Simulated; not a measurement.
**A vibration from a frozen displacement in LiC**

Level of theory: DFT PBEsol, scalar-relativistic, plane waves, PAW. Settings: plane waves to 420 eV, k-mesh 8×8×8 (Γ-centred), Gaussian smearing 0.05 eV. No spin polarisation. Energies are free energies at this smearing, counted from the undisturbed cell; pressure is positive in compression.

Reference structure (relaxed at this level; it needn't be the usual structure):

```
Li C
1.0
    -1.78655    2.40274    2.65248
     1.78655   -2.40274    2.65248
     1.78655    2.40274   -2.65248
Li C
2 2
Direct
  0.73854 0.23854 0.50000
  0.26146 0.76146 0.50000
  0.13078 0.00000 0.13078
  0.86922 0.00000 0.86922
```

Every C atom is moved by x along the Cartesian unit vector (1.000, 0.000, 0.000); the cell and all other atoms stay fixed. The cell's volume is 45.54 Å³; the moved atoms weigh 24.022 u together and the others 13.880 u. Some rows repeat others by symmetry and weren't run.

| x (Å) | ΔE (meV/cell) | total force on the moved atoms along the move (eV/Å) | pressure (GPa) |
| --- | --- | --- | --- |
| -0.1000 | 22.53 | 0.4528 | 0.1617 |
| -0.0875 | 17.23 | 0.3954 | 0.1219 |
| -0.0750 | 12.65 | 0.3382 | 0.0874 |
| -0.0625 | 8.78 | 0.2814 | 0.0583 |
| -0.0500 | 5.61 | 0.2248 | 0.0345 |
| -0.0375 | 3.16 | 0.1684 | 0.0159 |
| -0.0250 | 1.40 | 0.1122 | 0.0027 |
| -0.0125 | 0.35 | 0.0560 | -0.0053 |
| 0.0000 | 0.00 | 0.0000 | -0.0079 |
| 0.0125 | 0.35 | -0.0560 | -0.0053 |
| 0.0250 | 1.40 | -0.1122 | 0.0027 |
| 0.0375 | 3.16 | -0.1684 | 0.0159 |
| 0.0500 | 5.61 | -0.2248 | 0.0345 |
| 0.0625 | 8.78 | -0.2814 | 0.0583 |
| 0.0750 | 12.65 | -0.3382 | 0.0874 |
| 0.0875 | 17.23 | -0.3954 | 0.1219 |
| 0.1000 | 22.53 | -0.4528 | 0.1617 |

Problem. What frequency belongs to this motion?

Solution. The force constant is k = −dF/dx = 4.480 eV/Å², from the parabola through x = -0.0125, 0 and 0.0125. In every cell the moved atoms swing against the rest, so the mass is μ = m₁m₂/(m₁ + m₂) = 8.797 u, and ν̃ = 521.5 cm⁻¹ × √(|k|/μ) = 372 cm⁻¹. To first order in x, and within 1 %, the force on every atom lies along the move and, within each of the two groups, in proportion to the atom's mass, so this is itself a mode at the zone centre of this cell, taken without macroscopic field (the transverse frequency in a polar insulator).

Problem. How far does the harmonic law reach?

Solution. At x = -0.100 Å, kx²/2 = 22.40 meV against the computed 22.53 meV (+0.6 %): the well is still close to harmonic there.

Cost: 9 runs of about 0.68 core-minutes in all, on Arm Neoverse V1 (shared hosts).